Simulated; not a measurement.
## Zr3N4, one structure, two calculations

Cell: an entry of the Crystallography Open Database (COD) whose atoms were relaxed with PBE, the cell held.

```cif
data_Zr3N4
_symmetry_space_group_name_H-M 'I-43d'
_symmetry_Int_Tables_number 220
_cell_length_a 6.7400
_cell_length_b 6.7400
_cell_length_c 6.7400
_cell_angle_alpha 90.000
_cell_angle_beta 90.000
_cell_angle_gamma 90.000
loop_
_atom_site_label
_atom_site_type_symbol
_atom_site_symmetry_multiplicity
_atom_site_Wyckoff_symbol
_atom_site_fract_x
_atom_site_fract_y
_atom_site_fract_z
Zr Zr 12 a 0.3750 0.0000 0.2500
N N 16 c 0.0687 0.0687 0.0687
```

One atom of each set is listed; the run and its k-mesh use a cell of 14 atoms with edges of 5.84, 5.84, 5.84 Å.

First run. Method: Kohn–Sham DFT, PBE, plane waves and PAW, scalar-relativistic, 420 eV cutoff, Γ-centred 6×6×6 k-points, Fermi–Dirac smearing 0.02 eV.

```json
{"site": "Zr", "V_zz (10²¹ V/m²)": "9.98", "η": "0.00"}
{"site": "N", "V_zz (10²¹ V/m²)": "0.57", "η": "0.00"}
```

Second run. The same atoms and settings, except that the functional is r2SCAN and the cutoff is 500 eV.

Task: Given the first result, estimate the second.

Result: 

```
site   V_zz     η  change of V_zz
  Zr  10.11  0.00           +0.13
   N   0.61  0.00           +0.04
```

The largest change of V_zz is on Zr, from 9.98 to 10.11. In per cent, |V_zz| changes by +1 on Zr, +7 on N (all sites that start above 0.5).

Without spin–orbit coupling (the program notes it for Zr) the gradients can shift by some per cent, and by up to a factor of two, as the program warns.
For the first run: With a gap of 0.7 eV on this mesh, small gradients can still move by 0.1 × 10²¹ V/m² or more as the k-mesh gets denser.

Of two timed runs behind this (inputs of 14 atoms), the shorter took 14 s of wall time and the longer 18 s, on 4 threads of Intel Xeon Platinum 8259CL (Skylake/Cascade Lake). Launch command: `dft run input.yaml --threads 4 --pin off --max-ram 8192MiB --backend cpu --events-out ev --progress --plain --runs-dir out`. The hosts were shared with other jobs. The program was a development build.
